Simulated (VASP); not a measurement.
# PbI2 (R-3m) in VASP: reference runs

Aim: a first look at PbI2 with PBE, on the cell as given and on a disturbed one.

Everything below comes from runs of VASP 6.6.1. Logs are shortened: lines on timing, memory, paths and dates and some standing lists are left out, and cuts for length are marked.

## Step 1: Starting point

The structure is trigonal, space group R-3m (No. 166). Conventional cell: a = 4.557 Å, b = 4.557 Å, c = 20.937 Å, α = 90.00°, β = 90.00°, γ = 120.00°. Pb (site symmetry -3m) is surrounded by 6 I at 3.22 Å. Around I (site symmetry 3m) lie 3 Pb at 3.22 Å.

## Step 2: Single point, PBE

Contents of INCAR:

```
SYSTEM = PbI2
ALGO = Normal
EDIFF = 1E-7
ENCUT = 520
GGA = PE
ISIF = 2
ISMEAR = -1
LASPH = .True.
LCHARG = .False.
LREAL = .False.
LWAVE = .False.
NBANDS = 21
NELM = 60
PREC = Accurate
SIGMA = 0.05
```

Contents of KPOINTS:

```
k-points
0
Gamma
  7 7 7
  0 0 0
```

Contents of POSCAR:

```
PbI2
1.0
    2.2785000000      1.3154925883      6.9790000000
   -2.2785000000      1.3154925883      6.9790000000
    0.0000000000     -2.6309851767      6.9790000000
Pb I
1 2
Direct
    0.0000000000      0.0000000000      0.0000000000
    0.7550000000      0.7550000000      0.7550000000
    0.2450000000      0.2450000000      0.2450000000
```

Potentials or basis: VASP PAW PBE potentials, release 64 (Pb_d, I).

On the command line:

```
$ cat potpaw_PBE.64/Pb_d/POTCAR potpaw_PBE.64/I/POTCAR > POTCAR
$ mpirun -np 1 vasp_std > vasp.out
```

OUTCAR:

```text
SYSTEM = PbI2
   EDIFF = 1E-7
   ENCUT = 520
   GGA = PE
   ISIF = 2
   ISMEAR = -1
   LASPH = .True.
   LREAL = .False.
   NELM = 60
   PREC = Accurate

 ion  position               nearest neighbor table
   1  0.000  0.000  0.000-   2 3.22   3 3.22   2 3.22   2 3.22   3 3.22   3 3.22
   2  0.755  0.755  0.755-   1 3.22   1 3.22   1 3.22
   3  0.245  0.245  0.245-   1 3.22   1 3.22   1 3.22

  LATTYP: Found a trigonal (rhomboedric) cell.
 ALAT       =     7.4584531908
 COS(alpha) =     0.8133489125

  Lattice vectors:

 A1 = (   2.2785000000,   1.3154925883,   6.9790000000)
 A2 = (  -2.2785000000,   1.3154925883,   6.9790000000)
 A3 = (   0.0000000000,  -2.6309851767,   6.9790000000)

Analysis of symmetry for initial positions (statically):
=====================================================================
 Subroutine PRICEL returns:
 Original cell was already a primitive cell.

 Routine SETGRP: Setting up the symmetry group for a
 trigonal (rhombohedral) supercell.

 Subroutine GETGRP returns: Found 12 space group operations
 (whereof 12 operations were pure point group operations)
 out of a pool of 12 trial point group operations.

The static configuration has the point symmetry D_3d.

Analysis of symmetry for dynamics (positions and initial velocities):
=====================================================================
 Subroutine PRICEL returns:
 Original cell was already a primitive cell.

 Routine SETGRP: Setting up the symmetry group for a
 trigonal (rhombohedral) supercell.

 Subroutine GETGRP returns: Found 12 space group operations
 (whereof 12 operations were pure point group operations)
 out of a pool of 12 trial point group operations.

The dynamic configuration has the point symmetry D_3d.

 Subroutine INISYM returns: Found 12 space group operations
 (whereof 12 operations are pure point group operations),
 and found     1 'primitive' translations

----------------------------------------------------------------------------------------

                                     Primitive cell

  volume of cell :     125.5110

  direct lattice vectors                    reciprocal lattice vectors
     2.278500000  1.315492588  6.979000000     0.219442616  0.126695253  0.047762335
    -2.278500000  1.315492588  6.979000000    -0.219442616  0.126695253  0.047762335
     0.000000000 -2.630985177  6.979000000     0.000000000 -0.253390507  0.047762335

  length of vectors
     7.458453191  7.458453191  7.458453191     0.257852651  0.257852651  0.257852651

  position of ions in fractional coordinates (direct lattice)
     0.000000000  0.000000000  0.000000000
     0.755000000  0.755000000  0.755000000
     0.245000000  0.245000000  0.245000000

  ion indices of the primitive-cell ions
   primitive index   ion index
                 1           1
                 2           2
                 3           3

----------------------------------------------------------------------------------------

 KPOINTS: k-points

Automatic generation of k-mesh.
 Grid dimensions read from file:
 generate k-points for:    7    7    7

 Generating k-lattice:

  Cartesian coordinates                     Fractional coordinates (reciprocal lattice)
     0.031348945  0.018099322  0.006823191     0.142857143  0.000000000  0.000000000
    -0.031348945  0.018099322  0.006823191     0.000000000  0.142857143  0.000000000
     0.000000000 -0.036198644  0.006823191    -0.000000000 -0.000000000  0.142857143

  Length of vectors
     0.036836093  0.036836093  0.036836093

  Shift w.r.t. Gamma in fractional coordinates (k-lattice)
     0.000000000  0.000000000  0.000000000

 Subroutine IBZKPT returns following result:
 ===========================================

 Found     44 irreducible k-points:

 Following reciprocal coordinates:
            Coordinates               Weight
  0.000000  0.000000  0.000000      1.000000
  0.142857  0.000000  0.000000      6.000000
  0.285714  0.000000  0.000000      6.000000
  0.428571  0.000000  0.000000      6.000000
  0.142857  0.142857  0.000000      6.000000
  0.285714  0.142857  0.000000     12.000000
[... 16 lines left out ...]
  0.285714  0.285714  0.142857      6.000000
  0.428571  0.285714  0.142857     12.000000
 [... further k-points ...]
   k-points           NKPTS =     44   k-points in BZ     NKDIM =     44   number of bands    NBANDS=     21
   number of dos      NEDOS =    301   number of ions     NIONS =      3
   total plane-waves  NPLWV = 175616
   dimension x,y,z NGX =    56 NGY =   56 NGZ =   56
   dimension x,y,z NGXF=   112 NGYF=  112 NGZF=  112
   ions per type =               1   2
   NGX,Y,Z   is equivalent  to a cutoff of  12.48, 12.48, 12.48 a.u.
   NGXF,Y,Z  is equivalent  to a cutoff of  24.96, 24.96, 24.96 a.u.
 SYSTEM =  PbI2
   PREC   = accura    normal or accurate (medium, high low for compatibility)
   ISTART =      0    job   : 0-new  1-cont  2-samecut
   ICHARG =      2    charge: 1-file 2-atom 10-const
   ISPIN  =      1    spin polarized calculation?
   LNONCOLLINEAR =      F non collinear calculations
   LSORBIT =      F    spin-orbit coupling
   LASPH  =      T    aspherical Exc in radial PAW
   ENCUT  =  520.0 eV  38.22 Ry    6.18 a.u.  13.87 13.87 13.87*2*pi/ulx,y,z
   NELM   =     60;   NELMIN=  2; NELMDL= -5     # of ELM steps
   EDIFF  = 0.1E-06   stopping-criterion for ELM
   LREAL  =      F    real-space projection
   EDIFFG = 0.1E-05   stopping-criterion for IOM
   NSW    =      0    number of steps for IOM
   IBRION =     -1    ionic relax: 0-MD 1-quasi-New 2-CG
   NFREE  =      0    steps in history (QN), initial steepest desc. (CG)
   ISIF   =      2    stress and relaxation
   ISYM   =      2    0-nonsym 1-usesym 2-fastsym
   POTIM  = 0.5000    time-step for ionic-motion
   TEBEG  =    0.0;   TEEND  =   0.0 temperature during run
   PSTRESS=    0.0 pullay stress
   NELECT =      28.0000    total number of electrons
   NUPDOWN=      -1.0000    fix difference up-down
   EMIN   =  10.00;   EMAX   =-10.00  energy-range for DOS
   EFERMI =   0.00;   METHOD = LEGACY
   ISMEAR =    -1;   SIGMA  =   0.05  broadening in eV -4-tet -1-fermi 0-gaus
   EFERMI_NEDOS =   21; number of points for ismear=-14 and -15
   IALGO  =     38    algorithm
   IMIX   =      4    mixing-type and parameters
     AMIX     =   0.40;   BMIX     =  1.00
     AMIX_MAG =   1.60;   BMIX_MAG =  1.00
  volume/ion in A,a.u.               =      41.84       282.33
  Fermi-wavevector in a.u.,A,eV,Ry     =   0.992888  1.876286 13.412982  0.985826
  Thomas-Fermi vector in A             =   2.124731
   LORBIT       =      0    0 simple, 1 ext, 2 COOP (PROOUT), +10 PAW based schemes
   GGA     = PE    functional components
[... 5 lines left out ...]
 non-spin polarized calculation
  energy-cutoff  :      520.00
  volume of cell :      125.51
 maximum number of plane-waves:      3419
   NGX = 27   NGY = 27   NGZ = 27

 number of electron      28.0000000 magnetization

 Free energy of the ion-electron system (eV)
  ---------------------------------------------------
  ext. energy  EPLUGINS =         0.00000000
  ---------------------------------------------------
  free energy    TOTEN  =        -8.54710392 eV

  energy without entropy =       -8.54710392  energy(sigma->0) =       -8.54710392

 E-fermi :   3.7493     XC(G=0):  -8.1225

 val. band max:        2.6835769338   @ k =   0.4286   0.4286   0.4286
 cond. band min:       4.9300928228   @ k =   0.4286   0.4286   0.4286
 fundamental gap:      2.2465158890
 Fermi energy:         3.7493132409

 k-point     1 :       0.0000    0.0000    0.0000
  band No.  band energies     occupation
      1     -13.4495      2.00000
      2     -13.4495      2.00000
      3     -13.4354      2.00000
      4     -13.4271      2.00000
      5     -13.4271      2.00000
      6      -9.5536      2.00000
[... 13 lines left out ...]
     20      10.0187      0.00000
     21      10.5504      0.00000

 k-point     2 :       0.1429    0.0000    0.0000
  band No.  band energies     occupation
      1     -13.4570      2.00000
      2     -13.4471      2.00000
      3     -13.4333      2.00000
      4     -13.4283      2.00000
      5     -13.4259      2.00000
      6      -9.4585      2.00000
[... 13 lines left out ...]
     20      10.3017      0.00000
     21      10.6014      0.00000

 k-point     3 :       0.2857    0.0000    0.0000
  band No.  band energies     occupation
      1     -13.4751      2.00000
      2     -13.4440      2.00000
      3     -13.4334      2.00000
      4     -13.4251      2.00000
      5     -13.4211      2.00000
      6      -9.2067      2.00000
[... 13 lines left out ...]
     20      10.7972      0.00000
     21      11.0135      0.00000

 k-point     4 :       0.4286    0.0000    0.0000
  band No.  band energies     occupation
      1     -13.4898      2.00000
      2     -13.4432      2.00000
      3     -13.4355      2.00000
      4     -13.4202      2.00000
      5     -13.4154      2.00000
      6      -8.9111      2.00000
[... 13 lines left out ...]
     20      10.8440      0.00000
     21      11.1293      0.00000

 k-point     5 :       0.1429    0.1429    0.0000
  band No.  band energies     occupation
      1     -13.4570      2.00000
      2     -13.4471      2.00000
      3     -13.4333      2.00000
      4     -13.4283      2.00000
      5     -13.4259      2.00000
      6      -9.4515      2.00000
[... 13 lines left out ...]
     20      10.2277      0.00000
     21      10.4190      0.00000
[... 382 lines left out ...]
     20      10.9189      0.00000
     21      11.5970      0.00000

 k-point    22 :      -0.1429    0.1429    0.1429
  band No.  band energies     occupation
      1     -13.4750      2.00000
      2     -13.4440      2.00000
      3     -13.4334      2.00000
      4     -13.4251      2.00000
      5     -13.4211      2.00000
      6      -9.2188      2.00000
[... 13 lines left out ...]
     20      10.8207      0.00000
     21      10.8817      0.00000

 k-point    23 :       0.2857    0.2857    0.1429
  band No.  band energies     occupation
      1     -13.4570      2.00000
      2     -13.4471      2.00000
      3     -13.4332      2.00000
      4     -13.4284      2.00000
      5     -13.4259      2.00000
      6      -9.4020      2.00000
[... 13 lines left out ...]
     20      10.2326      0.00000
     21      10.3173      0.00000

 k-point    24 :       0.4286    0.2857    0.1429
  band No.  band energies     occupation
      1     -13.4679      2.00000
      2     -13.4469      2.00000
      3     -13.4302      2.00000
      4     -13.4298      2.00000
      5     -13.4221      2.00000
      6      -9.2182      2.00000
[... 13 lines left out ...]
     20      10.0370      0.00000
     21      10.9260      0.00000

 [... further k-points ...]

------------------------ aborting loop because EDIFF is reached ----------------------------------------

  FORCE on cell =-STRESS in cart. coord.  units (eV):
  Direction    XX          YY          ZZ          XY          YZ          ZX
  --------------------------------------------------------------------------------------
  -------------------------------------------------------------------------------------
  Total        1.3743051      1.3743051      1.5025263      0.0000000     -0.0000000      0.0000000
  in kB       17.5433227     17.5433227     19.1800962      0.0000000     -0.0000000      0.0000000
  external PRESSURE =      18.0889138 kB  Pullay stress =       0.0000000 kB

 VOLUME and BASIS-vectors are now :
 -----------------------------------------------------------------------------
  energy-cutoff  :      520.00
  volume of cell :      125.51
      direct lattice vectors                 reciprocal lattice vectors
     2.278500000  1.315492588  6.979000000     0.219442616  0.126695253  0.047762335
    -2.278500000  1.315492588  6.979000000    -0.219442616  0.126695253  0.047762335
     0.000000000 -2.630985177  6.979000000     0.000000000 -0.253390507  0.047762335

 POSITION                                       TOTAL-FORCE (eV/Angst)
 -----------------------------------------------------------------------------------
      0.00000      0.00000      0.00000        -0.000000      0.000000     -0.000000
      0.00000     -0.00000     15.80744         0.000000     -0.000000      0.148807
      0.00000     -0.00000      5.12956         0.000000      0.000000     -0.148807
 -----------------------------------------------------------------------------------
    total drift:                                0.000000      0.000000      0.000000

  FREE ENERGIE OF THE ION-ELECTRON SYSTEM (eV)
  ---------------------------------------------------
  free  energy   TOTEN  =        -8.5471039164 eV

  energy  without entropy=       -8.5471039164  energy(sigma->0) =       -8.54710392
```

Run time: 3.4 min. Hardware: 1 thread of Intel Xeon Platinum 8488C (Sapphire Rapids), shared host; peak memory 0.47 GiB.

Results:

```yaml
Free_energy: -8.5471 eV
Pressure: 1.8 GPa
Largest_force: 0.149 eV/Å
Band_gap_on_the_k_mesh: 2.25 eV, direct
```

Forces on the atoms (eV/Å):
```
Pb   0.000  0.000  0.000
I    0.000  0.000  0.149
I    0.000  0.000 -0.149
```

Stress tensor (GPa, compression positive):
```
1.75 0.00 0.00
0.00 1.75 0.00
0.00 0.00 1.92
```

Levels at points of the mesh, in eV from the valence-band top:
| k point | band 10 | band 11 | band 12 | band 13 | band 14 | band 15 | band 16 | band 17 | band 18 | band 19 |
| --- | --- | --- | --- | --- | --- | --- | --- | --- | --- | --- |
| (0.00, 0.00, 0.00) | -1.02 | -1.02 | -0.95 | -0.95 | -0.75 | 2.42 | 3.22 | 3.22 | 6.29 | 7.34 |

Caveat: spin-orbit coupling is left out, which as a rule narrows the gap of such compounds by several tenths of an eV; an odd mesh through Γ misses points on the zone boundary, where band edges often lie.

## Step 3: Single point, PBE (atoms moved at random, drawn with an rms of 0.05 Å)

Contents of INCAR:

```
SYSTEM = PbI2
PREC = Accurate ; ENCUT = 520
EDIFF = 1E-7 ; ISMEAR = -1
SIGMA = 0.05 ; LREAL = .FALSE.
LASPH = .TRUE. ; NELM = 60
ALGO = Normal ; ISIF = 2
LWAVE = .FALSE. ; LCHARG = .TRUE.
GGA = PE ; LELF = .TRUE.
LVHAR = .TRUE. ; NBANDS = 21
```

Contents of KPOINTS:

```
Automatic mesh
0
G
  7 7 7
  0 0 0
```

Contents of POSCAR:

```
PbI2
1.0
    2.2785000000      1.3154925883      6.9790000000
   -2.2785000000      1.3154925883      6.9790000000
    0.0000000000     -2.6309851767      6.9790000000
Pb I
1 2
Direct
   -0.0077630000      0.0035770000     -0.0001310000
    0.7486270000      0.7651600000      0.7506240000
    0.2396020000      0.2504650000      0.2396980000
```

Potentials or basis: VASP PAW PBE potentials, release 64 (Pb_d, I).

On the command line:

```
$ cat potpaw_PBE.64/Pb_d/POTCAR potpaw_PBE.64/I/POTCAR > POTCAR
$ mpirun -np 1 vasp_std > vasp.out
```

It took 11 min on 1 thread of Intel Xeon Platinum 8488C (Sapphire Rapids), shared host; peak memory 0.72 GiB.

It converged, with:

| Quantity | Value |
| --- | --- |
| Free energy | -8.5500 eV |
| Pressure | 1.6 GPa |
| Largest force | 0.108 eV/Å |
| Band gap on the k mesh | 2.23 eV, direct |

Forces in eV/Å, atoms in the order of the input:
```
Pb  -0.008  0.036  0.052
I    0.022 -0.021  0.054
I   -0.013 -0.015 -0.106
```

Stress tensor (GPa, compression positive):
```
 1.56  0.05  0.07
 0.05  1.57 -0.01
 0.07 -0.01  1.70
```

Levels at points of the mesh, in eV from the valence-band top:
| k point | band 12 | band 13 | band 14 | band 15 | band 16 | band 17 |
| --- | --- | --- | --- | --- | --- | --- |
| (0.00, 0.00, 0.00) | -0.96 | -0.94 | -0.78 | 2.43 | 3.19 | 3.21 |

Caveat: spin-orbit coupling is left out, which as a rule narrows the gap of such compounds by several tenths of an eV; an odd mesh through Γ misses points on the zone boundary, where band edges often lie.
